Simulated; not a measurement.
What DFT gives for NaNbO$_{3}$

```
Na Nb O
1.0
     3.91707    0.00000    0.00000
     0.00000    3.91707    0.00000
     0.00000    0.00000    3.91707
Na Nb O
1 1 3
Direct
  0.00000 0.00000 0.00000
  0.50000 0.50000 0.50000
  0.50000 0.50000 0.00000
  0.00000 0.50000 0.50000
  0.50000 0.00000 0.50000
```

The numbers come from plane-wave PAW DFT: r2SCAN, no spin polarisation, 500 eV, 7×7×7 Γ-centred k points, gaussian occupations (width 0.2598 eV). Nothing was relaxed.

**Question.** Metal or insulator? Give the gap.

**Answer.** The gap is 2.15 eV, indirect (the least direct gap found is 2.93 eV). A semilocal functional usually gives too small a gap.

**Question.** What does the stress say?

**Answer.** The pressure is 5.0 GPa (compression positive), so with the atoms held at these fractions the cell would first expand.

**Question.** Is it stable against the elements?

**Answer.** -2.70 eV an atom against the elements' usual phases (free molecules for gases, crystals otherwise, with no correction for O₂ or N₂), so it is bound against them; other compounds may still compete. Relaxing would lower it.

**Question.** Describe some of the short contacts.

**Answer.** Nb–O at 1.96 Å: least valence density 0.91 e/Å³ and ELF 0.25 there. Na–O at 2.77 Å: least valence density 0.05 e/Å³ and ELF 0.01 there, a closed-shell (ionic or weak) contact. Both are smooth PAW fields, read partly inside the augmentation spheres.

**Question.** Which orbitals make up the band edges?

**Answer.** Within 0.7 eV of the edges, the states project mainly on O p (99 %) below the gap and on Nb d (92 %) above it.

Origin: a database entry at a rescaled volume. Caveats: wide smearing.

Run time: the run behind this (5 atoms in its input) needed 45 s of wall time on one thread (processor not recorded). The program was a development build.
